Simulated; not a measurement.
A run of the program is set up as follows.

input.yaml

```yaml
crystal:
  lattice:
    - [0.0, 2.3656004428, 3.9098401324]
    - [2.1922454667, 0.0, 3.9098401324]
    - [2.1922454667, 2.3656004428, 0.0]
  atoms:
    - { symbol: I, position: [0.0, 0.0, 0.0] }
hamiltonian:
  xc: r2scan
  pseudopotentials: { kind: paw }
kpoints:
  mp_grid: { grid: [9, 9, 9] }
scf:
  occupations: { method: fermi_dirac, width: 0.05 }
output:
  forces: true
  stress: true
  eigenvalues: true
relax:
  f_tol: 0.01
  max_steps: 40
  cell: { stress_tol: 0.05, p_target: 10.0 }
```

Potentials or basis: built-in PAW.

Command:

```console
$ dft run input.yaml --threads 2 --pin off --max-ram 5632MiB --backend cpu --events-out ev --progress --plain --runs-dir out
```

(1) Predict the space group after relaxing (to 0.05 Å).

(2) What does it give for the relaxed volume?

(3) What does it give for the relaxed cell?

Results:

(1) I4/mmm (No. 139).

(2) 29.72 Å³/atom.

(3) a = 3.817 Å, b = 3.817 Å, c = 3.079 Å, α = 66.21°, β = 66.21°, γ = 47.58°.

Caveat: the volume moved by over 15 %; an odd number of electrons without spin polarisation forces a metal; a magnetic or distorted state may lie lower; the PAW data sets come from PBE, with cores solved anew for the run's functional, which leaves a small shift of forces and pressure.

Timing: the r2SCAN cell relaxation behind this took 47 s of wall time on 2 threads of Intel Xeon Platinum 8259CL (Skylake/Cascade Lake), with a peak memory of 0.59 GiB. The host was shared with other jobs. The program was a development build.
